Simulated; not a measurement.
A run of the program is set up as follows.

input.yaml

```yaml
crystal:
  lattice:
    - [4.3397285508, 0.0, 0.0]
    - [-2.1698642754, 3.7583151705, 0.0]
    - [0.0, 0.0, 7.13261692]
  atoms:
    - { symbol: Eu, position: [0.0, 0.0, 0.0], spin: 7.0 }
    - { symbol: Cd, position: [0.3333333333, 0.6666666667, 0.63840882] }
    - { symbol: Cd, position: [0.6666666667, 0.3333333333, 0.36159118] }
    - { symbol: P, position: [0.3333333333, 0.6666666667, 0.24702766] }
    - { symbol: P, position: [0.6666666667, 0.3333333333, 0.75297234] }
hamiltonian:
  xc: pbesol
  pseudopotentials: { kind: paw }
  hubbard: { sites: [{ species: Eu, l: f, u_eff: 4.0 }] }
magnetization:
  spin_polarized: true
kpoints:
  mp_grid: { grid: [7, 7, 4] }
scf:
  occupations: { method: fermi_dirac, width: 0.05 }
  n_extra_bands: 12
output:
  forces: true
  stress: true
  eigenvalues: true
  dos: { projected: true, de: 0.05, nscf_kmesh: { grid: [11, 11, 6] } }
  write_density: true
  write_potential: true
  elf: true
  volumetric_format: npy
```

Potentials or basis: built-in PAW.

Launch:

```sh
$ dft run input.yaml --threads 2 --pin off --max-ram 5632MiB --backend cpu --events-out ev --progress --plain --runs-dir out
```

(1) What does it give for the absolute moment?

(2) What does it give for the site moments?

(3) Predict the pressure.

(4) What does it give for the net moment?

## Answers

(1) 7.15 μB per cell.

(2) Eu +6.86; Cd -0.00; P -0.03 μB.

(3) -2.3 GPa.

(4) 7.00 μB per cell.

Caveat: the magnetic or orbital state may not be the lowest; odd divisions of the mesh miss points on the zone boundary, where band edges often lie, so the gap on the mesh can be too wide; spin-orbit coupling is left out, which moves the levels of the heavy elements; a cell with one magnetic atom can't hold antiferromagnetic order, which such compounds often take; the PAW data sets come from PBE, with cores solved anew for the run's functional, which leaves a small shift of forces and pressure; the density of states is complete only up to the lowest level of the last band computed.

Cost: the run behind this (5 atoms in its input) took 28 s of wall time on 2 threads of Intel Xeon Platinum 8488C (Sapphire Rapids), with a peak memory of 0.92 GiB. The host was shared, and the program was a development build.
